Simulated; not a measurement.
**ScIr2: do energies and stresses tell the same story?**

All numbers below come from an electronic-structure code, DFT PBEsol, scalar-relativistic, plane waves, PAW.

Plane waves to 420 eV, a k mesh through Γ of 8×8×8 on the computed 6-atom cell and Gaussian smearing (0.10 eV); no spin polarisation.

Relaxed cell: Fd-3m, a = 7.324 Å, b = 7.324 Å, c = 7.324 Å, α = 90.00°, β = 90.00°, γ = 90.00°, 6 atoms in the primitive cell. Whether it is the stable form of this composition wasn't checked.

Energies at zero smearing and pressures from the stress tensor, at volumes with shape and atoms relaxed:
| V (Å³/atom) | E − E(first) (meV/atom) | P (GPa) |
| --- | --- | --- |
| 15.387 | 0.00 | 17.01 |
| 15.878 | -37.59 | 7.79 |
| 16.369 | -49.19 | 0.01 |
| 16.860 | -38.83 | -6.57 |
| 17.351 | -9.95 | -12.12 |

Q: Check P = −dE/dV between neighbouring volumes, and get the bulk modulus from the pressures alone.

A: With 1 eV/Å³ = 160.2 GPa:
```tsv
middle V (Å³/atom)	−ΔE/ΔV (GPa)	mean P (GPa)
15.632	12.265	12.399
16.123	3.785	3.900
16.615	-3.379	-3.281
17.106	-9.425	-9.343
```

The two differ by 0.13 GPa at most. The mean of two end pressures misses the average over a step by about ΔV² P″/12, up to 0.13 GPa here; with that taken off 0.01 GPa remains. Around V = 16.369 Å³/atom, the two neighbours give B = −V ΔP/ΔV = 16.369 × 14.36 / 0.982 = 239.4 GPa, against B0 = 238.1 GPa from the Birch–Murnaghan fit of the energies.

Spin–orbit coupling is left out, which can shift energies with elements as heavy as these.

Wall time of the runs with 6 atoms in the input, where recorded: PBEsol single point (8 runs), 5.7 to 61 s each; PBEsol cell relaxation, 42 s. They ran on one thread of Arm Neoverse V2. Launch command: `dft run input.yaml --threads 1 --pin off --max-ram 2560MiB --backend cpu --events-out ev --progress --plain --runs-dir out`. The times give a sense of scale, and aren't a controlled comparison. The hosts were shared, and the program was a development build.
